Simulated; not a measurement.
Write the native input for the program that does the following.

* Task: single point
* Functional: PBEsol
* Potentials or basis: built-in PAW
* Cutoff: 420 eV (not typed: the program's choice for these potentials)
* k mesh: 6 × 6 × 8
* Occupations: fermi-dirac, width 0.05 eV
* Spin: collinear spin, ferromagnetic start
* Starting moments: [0.0, 6.0, 6.0] μB
* Fixed moment: 12 μB

The system is Fe2Ge.

```
Ge Fe
1.0
     4.16363    0.00000    0.00000
    -2.08182    3.60581    0.00000
     0.00000    0.00000    2.62647
Ge Fe
1 2
Direct
  0.00000 0.00000 0.00000
  0.33333 0.66667 0.50000
  0.66667 0.33333 0.50000
```

The cell comes from a database or a generator and needn't be the stable form of this composition.

The input as run:

input.yaml

```yaml
crystal:
  lattice:
    - [4.1636340796, 0.0, 0.0]
    - [-2.0818170398, 3.605812885, 0.0]
    - [0.0, 0.0, 2.626466]
  atoms:
    - { symbol: Ge, position: [0.0, 0.0, 0.0] }
    - { symbol: Fe, position: [0.3333333333, 0.6666666667, 0.5], spin: 6.0 }
    - { symbol: Fe, position: [0.6666666667, 0.3333333333, 0.5], spin: 6.0 }
hamiltonian:
  xc: pbesol
  pseudopotentials: { kind: paw }
magnetization:
  spin_polarized: true
  initial_magnetization: 12.0
  spin_locking: { lock_magnetization: hard }
kpoints:
  mp_grid: { grid: [6, 6, 8] }
scf:
  occupations: { method: fermi_dirac, width: 0.05 }
  lower_state_search: "off"
output:
  forces: true
  stress: true
  eigenvalues: true
```

Potentials or basis: built-in PAW.

Command:

```bash
$ dft run input.yaml --threads 2 --pin off --max-ram 5632MiB --backend cpu --events-out ev --progress --plain --runs-dir out
```

Results of the run:

```yaml
Pressure: 82.1 GPa
Net_moment: 12.00 μB per cell
Absolute_moment: 12.00 μB per cell
Site_moments: Ge +0.95; Fe +4.36 μB
```

Caveat: the pressure on the cell as given is tens of GPa; the total moment is fixed, so each spin has its own Fermi level; the PAW data sets come from PBE, with cores solved anew for the run's functional, which leaves a small shift of forces and pressure; the thresholds are loose for stress.

Wall time 8.2 s on 2 threads of Intel(R) Xeon(R) Processor @ 2.50GHz (Skylake/Cascade Lake) (shared host), peak memory 0.39 GiB.
